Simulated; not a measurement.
**Gradients around a point defect in BaTiO3 with Sr replacing Ba**

Defect: Sr replacing Ba, neutral cell, 40 atoms; a supercell of BaTiO3 (cubic perovskite type, Pm-3m) built from a measured structure from the Crystallography Open Database (COD), with the ions relaxed around the defect (PBE).

Space group Pm-3m (No. 221); a = 8.0120 Å.

```
site  Wyckoff  site symmetry       x       y       z
  Sr       1a           m-3m  0.0000  0.0000  0.0000
 Ba2       3d         4/mm.m  0.0000  0.0000  0.5000
 Ba4       3c         4/mm.m  0.0000  0.5000  0.5000
 Ba8       1b           m-3m  0.5000  0.5000  0.5000
  Ti       8g            .3m  0.7511  0.7511  0.7511
 O17      12i           m.m2  0.0000  0.7527  0.7527
 O21      12j           m.m2  0.5000  0.7509  0.7509
```

One atom of each set is listed.

Level of theory: DFT, PBE, plane waves and PAW, scalar-relativistic, 420 eV cutoff, Γ-centred 3×3×3 k-points, Fermi–Dirac smearing 0.01 eV.

C_Q = eQV_zz/h, which is 24.18 MHz for Q = 1 b and V_zz = 10²¹ V/m²; η = (V_xx − V_yy)/V_zz.

Moments used: Q(87Sr) = 305.0 mb; Q(17O) = -25.58 mb; Q(47Ti) = 302.0 mb; Q(137Ba) = 236.0 mb.

The last gradient column comes from a run on the pure host: its own cell of 5 atoms at the same lattice, PBE, 8×8×8 k-points, ions relaxed with PBE. Small differences can come from the two k-meshes.

(1) What gradients do the nuclei at and around the defect feel?

Results:

(1) The run is not spin-polarised.

| site | atoms alike | distance (Å) | V_zz (10²¹ V/m²) | η | C_Q (MHz) | V_zz (η) in the pure host |
| --- | --- | --- | --- | --- | --- | --- |
| Sr | 1 | 0.00 | 0.00 | – | 0 | Ba 0.00 |
| O17 | 12 | 2.80 | 2.44 | 0.17 | -1.51 | 2.60 (0.00) |
| Ti | 8 | 3.45 | -0.17 | 0.00 | -1.22 | 0.00 |
| Ba2 | 3 | 4.01 | -0.49 | 0.00 | -2.77 | 0.00 |
| O21 | 12 | 4.90 | 2.60 | 0.02 | -1.61 | 2.60 (0.00) |
| Ba4 | 3 | 5.67 | -1.12 | 0.00 | -6.38 | 0.00 |
| Ba8 | 1 | 6.94 | 0.00 | – | 0 | 0.00 |

Against the pure host, among the host's own atoms, the gradient tensor moves most on Ba4 at 5.67 Å, by 1.12 along its most changed direction (V_zz from 0.00 to -1.12); on Ba8, the farthest listed (6.94 Å), it moves by 0.00.

The impurity has 12 O at 2.80 Å.

The defect repeats with the cell of 40 atoms, so it feels its images. Ba2, O21, Ba4 and Ba8 lie about as near to a second image as to the first, so V_zz and η there (zeros too) aren't those beside a lone defect. The relaxation keeps the site symmetry m-3m of the start, so the impurity can't leave its site; a start off the site could end lower. This high-symmetry form of BaTiO3 is unstable when cold, to polar off-centring of Ti. The symmetry of the cell holds that distortion back, wholly or in part, and it would change the field gradients, the more the larger the distortion. Without spin–orbit coupling (the program notes it for Ba) the gradients can shift by some per cent, and by up to a factor of two, as the program warns.

Of two timed runs behind this (inputs of 5 to 40 atoms), the shorter took 13 s of wall time and the longer 2.2 min, on one thread of Arm Neoverse N1 or Arm Neoverse V1. Launch command: `dft run input.yaml --threads 1 --pin off --max-ram 3072MiB --backend cpu --events-out ev --progress --plain --runs-dir out`. The machines were shared, so the times are rough. The program was a development build.
